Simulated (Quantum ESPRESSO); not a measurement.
# AgI in Quantum ESPRESSO: the effect of functional

AgI:

```xyz
2
Lattice="0.0000 3.2365 3.2365 3.2365 0.0000 3.2365 3.2365 3.2365 0.0000" Properties=species:S:1:pos:R:3 pbc="T T T"
I     4.8548    4.8548    4.8548
Ag    0.0000    0.0000    0.0000
```

Measurements of this composition are mostly on another form, of space group No. 229.

Alike in all runs:

```yaml
Program: Quantum ESPRESSO 7.5
Task: dielectric tensor
Cutoff: 762 eV
Density_cutoff: 6095 eV
k_mesh: 4 × 4 × 4, shifted
Occupations: fermi-dirac, width 0.05 eV
Spin: no spin polarisation
```

```tsv
functional	potentials or basis	pressure (GPa)	dielectric constant (mean)
LDA	GBRV 1.5 LDA	-2.2	5.73
PBEsol	GBRV 1.5 PBEsol	-0.5	5.53
WC	GBRV 1.5 PBE	-0.4	5.55
BLYP	GBRV 1.5 PBE	?	?
AM05	GBRV 1.5 PBE	0.1	5.41
```

Question: What does the run with functional BLYP give?

Answer: Pressure 4.8 GPa; dielectric constant 5.26 mean.

Caveats: the potentials were made for another functional, which shifts forces and pressure (some runs); the cell is more than 3 GPa from zero pressure, which shifts response properties (some runs).

Runs at the PBE level aren't shown here.

Cost: 5 timed runs behind this (inputs of 2 atoms) needed 8.9 to 9.5 min of wall time each (median 9.4 min), on one thread of Intel Xeon at 2.5 GHz (Skylake/Cascade Lake). The hosts were shared, so the times are rough.
